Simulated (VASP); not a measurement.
GeSe, 8 atoms in the cell. It takes space group Pnma (No. 62, orthorhombic). Conventional cell: a = 10.790 Å, b = 3.820 Å, c = 4.380 Å, α = 90.00°, β = 90.00°, γ = 90.00°. Se (site symmetry m) is surrounded by 3 Ge at 2.54 to 2.58 Å. Ge (site symmetry m) is surrounded by 3 Se at 2.54 to 2.58 Å. 

| Quantity | Value |
| --- | --- |
| Program | VASP 6.6.1 |
| Task | single point |
| Functional | PBE |
| Potentials or basis | VASP PAW PBE potentials, release 64 (Se, Ge_d) |
| Cutoff | 520 eV |
| k mesh | 3 × 7 × 6 |
| Occupations | gaussian, width 0.014 eV |
| Spin | no spin polarisation |
| Further INCAR settings | ALGO = Normal; EDIFF = 1e-07; NBANDS = 50 |

Potentials or basis: VASP PAW PBE potentials, release 64 (Se, Ge_d).

Run with:

```sh
$ cat potpaw_PBE.64/Se/POTCAR potpaw_PBE.64/Ge_d/POTCAR > POTCAR
$ mpirun -np 1 vasp_std > vasp.out
```

Hardware: 1 thread of AMD EPYC 9R45 96-Core Processor (Zen 5) (shared host).

Estimate the wall time of this run.

Run time: 3.1 min on 1 thread of AMD EPYC 9R45 96-Core Processor (Zen 5) (shared host), peak memory 0.36 GiB. Counts: scf iterations 14, k points 32.
